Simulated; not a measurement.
A (001) slab of Ag (P6_3/mmc (No. 194)), 7 planes, outer planes Ag (top) and Ag (bottom), with 7 atoms (Ag7) in a surface cell of A = 7.456 Å², as cut from the bulk:

```yaml
crystal:
  lattice:
    - [2.93418, 0.00000, 0.00000]
    - [-1.46709, 2.54107, 0.00000]
    - [0.00000, 0.00000, 29.39723]
  atoms:
    - { symbol: Ag, position: [0.66667, 0.33333, 0.25513] }
    - { symbol: Ag, position: [0.33333, 0.66667, 0.33675] }
    - { symbol: Ag, position: [0.66667, 0.33333, 0.41838] }
    - { symbol: Ag, position: [0.33333, 0.66667, 0.50000] }
    - { symbol: Ag, position: [0.66667, 0.33333, 0.58162] }
    - { symbol: Ag, position: [0.33333, 0.66667, 0.66325] }
    - { symbol: Ag, position: [0.66667, 0.33333, 0.74487] }
```

Theory: DFT PBE, scalar-relativistic, plane waves, PAW. Cutoff 420 eV; k points 12×12×1 on the computed 7-atom cell (Γ-centred); Gaussian smearing, width 0.10 eV; no spin polarisation. The cell repeats along c with a dipole correction in the vacuum.

Against the same 7 atoms in the bulk, the slab as cut lies 0.663 eV higher and the relaxed slab 0.663 eV higher.

Problem. Work out the surface energy before and after relaxation.

Solution. The slab has two faces, so γ = (E_slab − N·E_bulk)/(2A), the mean of both. As cut: 0.663/(2 × 7.456) = 0.0445 eV/Å², and 1 eV/Å² = 16.02 J/m², so γ = 0.71 J/m². Relaxed: 0.663/(2 × 7.456) = 0.0445 eV/Å² = 0.71 J/m². Relaxation recovers 0.0 % of the cost of cutting.

Problem. What is the ideal work of this cut, per area?

Solution. Griffith's ideal work is 2γ: 1.42 J/m², whether the new faces relax or not. One thickness was run, 7 planes, so γ can still shift with it.

The reference crystal is a form of Ag, which isn't its usual structure.

Wall times, where recorded: PBE single point (2 runs, 2 to 7 atoms), 4.5 to 18 s each on one thread; PBE cell relaxation (2 atoms), 16 s on 2 threads; PBE relaxation (7 atoms), 81 s on one thread. They ran on various AMD EPYC, Arm Neoverse and Intel Xeon processors. Launch command of the longest: `dft run input.yaml --threads 1 --pin off --max-ram 2560MiB --backend cpu --events-out ev --progress --plain --runs-dir out`. The times give a sense of scale, and aren't a controlled comparison. The hosts were shared with other jobs. The program was a development build.
